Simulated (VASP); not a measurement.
**Al2O3: relaxation of cell and atoms with PBE**

Al2O3:

```
Al O
1.0
     1.50084    0.86651    5.76671
    -1.50084    0.86651    5.76671
     0.00000   -1.73302    5.76671
Al O
2 3
Direct
  0.30674 0.30674 0.30674
  0.80706 0.80706 0.80706
  0.19349 0.19349 0.19349
  0.41788 0.41788 0.41788
  0.97183 0.97183 0.97183
```

Measurements of this composition are mostly on another form, of space group No. 167.

| Property | Result |
| --- | --- |
| Program | VASP 6.6.1 |
| Task | relaxation of cell and atoms |
| Functional | PBE |
| Potentials or basis | VASP PAW PBE potentials, release 64 (Al, O) |
| Cutoff | 600 eV |
| k mesh | 7 × 7 × 7 |
| Occupations | fermi-dirac, width 0.05 eV |
| Spin | no spin polarisation |
| Target pressure | 20 GPa |
| Further INCAR settings | ALGO = Fast; EDIFF = 1e-06; IBRION = 2; EDIFFG = -0.005; NSW = 60; ISIF = 3 |
| Target pressure | 20 GPa |

```yaml
Relaxed_volume: 8.57 Å³/atom
Relaxed_cell: a = 5.897 Å, b = 5.897 Å, c = 5.897 Å, α = 29.09°, β = 29.09°, γ = 29.09°
Space_group_after_relaxing_to_0.05_Å: R3m (No. 160)
Energy_change_on_relaxing_the_enthalpy_is_what_falls: +35.4 meV/atom
Ionic_steps: 14
Pressure_after_relaxing: 20.0 GPa
Largest_force_after_relaxing: 0.005 eV/Å
Band_gap_on_the_k_mesh: 4.71 eV, direct
```

Forces on the atoms (eV/Å):
```
Al   0.000  0.000 -0.002
Al   0.000  0.000 -0.005
O    0.000  0.000  0.005
O    0.000  0.000 -0.001
O    0.000  0.000  0.003
```

The path:
| step | energy change (eV) | largest force (eV/Å) | pressure (GPa) | volume (Å³) |
| --- | --- | --- | --- | --- |
| 1 | 0.0000 | 0.0762 | 7.38 | 45.00 |
| 2 | 0.5974 | 0.2264 | 38.47 | 40.54 |
| 3 | 0.1743 | 0.1479 | 19.94 | 42.90 |
| 4 | 0.1794 | 0.1497 | 20.24 | 42.86 |
| 5 | 0.1818 | 0.0990 | 20.20 | 42.83 |
| 6 | 0.1807 | 0.0521 | 20.21 | 42.84 |
| 7 | 0.1734 | 0.0104 | 19.83 | 42.90 |
| 8 | 0.1742 | 0.0152 | 19.85 | 42.89 |
| 9 | 0.1783 | 0.0088 | 20.05 | 42.86 |
| 10 | 0.1772 | 0.0062 | 20.00 | 42.86 |
| 11 | 0.1771 | 0.0056 | 20.01 | 42.87 |
| 12 | 0.1757 | 0.0063 | 19.91 | 42.88 |
| 13 | 0.1770 | 0.0051 | 20.01 | 42.87 |
| 14 | 0.1769 | 0.0050 | 19.99 | 42.87 |

Final structure:
```xyz
5
Lattice="1.4808 0.8549 5.6438 -1.4808 0.8549 5.6438 0.0000 -1.7098 5.6438" Properties=species:S:1:pos:R:3 pbc="T T T"
Al    0.0000    0.0000    5.1906
Al    0.0000    0.0000   13.6645
O     0.0000    0.0000    3.2814
O     0.0000    0.0000    7.0732
O     0.0000    0.0000   16.4541
```

Levels at points of the mesh, in eV from the valence-band top:
```
           k point  band 8  band 9  band 10  band 11  band 12  band 13  band 14  band 15  band 16
(0.00, 0.00, 0.00)   -2.10   -2.10    -1.13    -1.13     0.00     4.71     7.95     8.27    12.88
```

Wall time 4.3 min on 1 thread of Intel(R) Xeon(R) 6975P-C (Granite Rapids) (shared host), peak memory 0.35 GiB.

Caveat: the cell is relaxed towards a set pressure, so the enthalpy falls and the energy may rise; an odd mesh through Γ misses points on the zone boundary, where band edges often lie.
